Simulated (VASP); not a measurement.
Crystal: LuTe.

```
Lu Te
1.0
     6.24528    0.00000    0.00000
     0.00000    6.24528    0.00000
     0.00000    0.00000    6.24528
Lu Te
4 4
Direct
  0.00000 0.00000 0.00000
  0.00000 0.50000 0.50000
  0.50000 0.00000 0.50000
  0.50000 0.50000 0.00000
  0.50000 0.00000 0.00000
  0.00000 0.50000 0.00000
  0.00000 0.00000 0.50000
  0.50000 0.50000 0.50000
```

The cell isn't the ideal one: volume scaled by 1.15.

* Program: VASP 6.6.1
* Task: relaxation of cell and atoms
* Functional: PBEsol
* Potentials or basis: VASP PAW PBE potentials, release 64 (Lu, Te)
* Cutoff: 600 eV
* k mesh: 5 × 5 × 5
* Occupations: gaussian, width 0.1 eV
* Spin: no spin polarisation

At the start: pressure -7.2 GPa; volume 30.45 Å³/atom.

Q: How do energy, volume and symmetry change on relaxing?

A: Over 3 steps the energy falls by 101.9 meV/atom and the volume is 26.48 Å³/atom (-13.0 %); space group Fm-3m (No. 225, to 0.05 Å).

Step by step:
| step | energy change (eV) | largest force (eV/Å) | pressure (GPa) | volume (Å³) |
| --- | --- | --- | --- | --- |
| 1 | 0.0000 | 0.0000 | -7.16 | 243.59 |
| 2 | -0.6097 | 0.0000 | 5.02 | 198.71 |
| 3 | -0.8149 | 0.0000 | 0.01 | 211.83 |

Final structure:
```xyz
8
Lattice="5.9611 0.0000 0.0000 0.0000 5.9611 0.0000 0.0000 0.0000 5.9611" Properties=species:S:1:pos:R:3 pbc="T T T"
Lu    0.0000    0.0000    0.0000
Lu    0.0000    2.9806    2.9806
Lu    2.9806    0.0000    2.9806
Lu    2.9806    2.9806    0.0000
Te    2.9806    0.0000    0.0000
Te    0.0000    2.9806    0.0000
Te    0.0000    0.0000    2.9806
Te    2.9806    2.9806    2.9806
```

Caveat: the PAW data sets were made with another functional, which shifts forces and pressure a little.

The PBEsol cell relaxation behind this (8 atoms in its input) needed 22 min of wall time on one MPI rank of Intel Xeon Platinum 8488C (Sapphire Rapids). The host was shared, so the time is rough.
